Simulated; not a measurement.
BeSe: convergence with k mesh

Input of the first run (k mesh 2 × 2 × 2); the others differ in this setting and in those tied to it:

File input.yaml:

```yaml
crystal:
  lattice:
    - [0.0, 2.535, 2.535]
    - [2.535, 0.0, 2.535]
    - [2.535, 2.535, 0.0]
  atoms:
    - { symbol: Se, position: [0.75, 0.75, 0.75] }
    - { symbol: Be, position: [0.0, 0.0, 0.0] }
kpoints:
  mp_grid: { grid: [2, 2, 2] }
scf:
  occupations: { method: fermi_dirac, width: 0.05 }
hamiltonian:
  xc: pbesol
  pseudopotentials: { kind: all_electron, lapw: { basis_error: 0.001 } }
output:
  forces: true
  stress: true
  eigenvalues: true
```

Potentials or basis: all-electron LAPW, scalar-relativistic.

Command:

```console
$ dft run input.yaml --threads 1 --pin off --max-ram 3072MiB --backend cpu --events-out ev --progress --plain --runs-dir out
```

Hardware: 1 thread of Intel(R) Xeon(R) Processor @ 2.50GHz (Skylake/Cascade Lake), with other jobs on the host.

**Question.** The values tried are 2 × 2 × 2, 3 × 3 × 3, 4 × 4 × 4, 6 × 6 × 6, 7 × 7 × 7, 9 × 9 × 9, 11 × 11 × 11, 13 × 13 × 13, loosest first. From which on does the energy stay within 1 meV/atom of the tightest run that finished?

**Answer.** From 7 × 7 × 7 on.

```csv
k mesh,"energy less the tightest run, at zero smearing (meV/atom)",pressure (GPa),gap on the mesh (eV),SCF cycles,CPU time (s),peak memory (GiB)
2 × 2 × 2,893.76,13.61,2.199,7,3.2,0.24
3 × 3 × 3,158.83,5.13,3.010,6,3.4,0.24
4 × 4 × 4,36.09,3.51,2.370,7,5,0.24
6 × 6 × 6,2.55,2.98,2.385,6,6.8,0.25
7 × 7 × 7,0.74,2.94,2.528,6,8.5,0.26
9 × 9 × 9,0.07,2.93,2.473,6,14,0.27
11 × 11 × 11,0.01,2.93,2.445,6,18,0.29
13 × 13 × 13,0.00,2.93,2.429,6,31,0.33
```

Against the tightest run, the pressure stays within 0.1 GPa from 6 × 6 × 6 on. Not settled before the last step: the gap on the mesh (to 0.01 eV). Meshes of other sizes hit other points, so gaps and Fermi surfaces needn't settle smoothly. The tightest run that finished is the yardstick and may itself not be fully converged.

Caveat, for the tightest run too: an odd mesh through Γ misses points on the zone boundary, where band edges often lie.
